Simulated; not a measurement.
**How much does the functional matter for the cell of NaNbSe₂?**

The starting cell is an entry of the Crystallography Open Database (1970):

```
CELL_PARAMETERS angstrom
3.47600 0.00000 0.00000
-1.73800 3.01030 0.00000
0.00000 0.00000 15.36600
ATOMIC_POSITIONS crystal
Na 0.00000 0.00000 0.00000
Na 0.00000 0.00000 0.50000
Nb 0.00000 0.00000 0.25000
Nb 0.00000 0.00000 0.75000
Se 0.33333 0.66667 0.14100
Se 0.66667 0.33333 0.64100
Se 0.33333 0.66667 0.35900
Se 0.66667 0.33333 0.85900
```

Atoms and cell were relaxed at zero pressure with plane-wave PAW DFT (one set of PAW datasets, made under PBE, for all functionals; 420 eV; 12×12×2 Γ-centred mesh, fermi-dirac occupations of width 0.020 eV; no spin polarisation, no spin-orbit coupling, no dispersion correction), keeping the symmetry (P6_3/mmc, No. 194).

Question: What cells and energies do LDA, PBEsol, PBE give?

Answer: The relaxed conventional cells:

```csv
functional,a (Å),c (Å),volume (Å³/atom),formation energy (eV/atom)
LDA,3.487,14.677,19.32,-1.088
PBEsol,3.516,14.904,19.94,-1.056
PBE,3.573,15.017,20.75,-1.021
the entry,3.476,15.366,20.10,–
```

LDA gives the smallest volume and PBE the largest, 7.4 % more, the usual order, since LDA overbinds and PBE's gradient terms loosen the lattice. Against the entry's volume: LDA -3.9 %, PBEsol -0.8 %, PBE +3.3 %; PBEsol comes nearest. The formation energies span 0.07 eV an atom, lowest under LDA.

Caveats: each relaxation keeps the start's symmetry, so a distorted cell may lie lower; computed cells are at 0 K with fixed nuclei, while the entry holds thermal expansion, often some tenths of a per cent in volume and more in soft crystals; formation energies are at zero smearing against the elements' usual phases under the same functional, gases as free molecules, uncorrected.

Timing: 4 timed runs behind this (inputs of 8 atoms) took 21 to 25 s of wall time each, on 2 threads of AMD EPYC 9R45 (Zen 5). Launch command: `dft run input.yaml --threads 2 --pin off --max-ram 5632MiB --backend cpu --events-out ev --progress --plain --runs-dir out`. The hosts were shared, and the program was a development build.
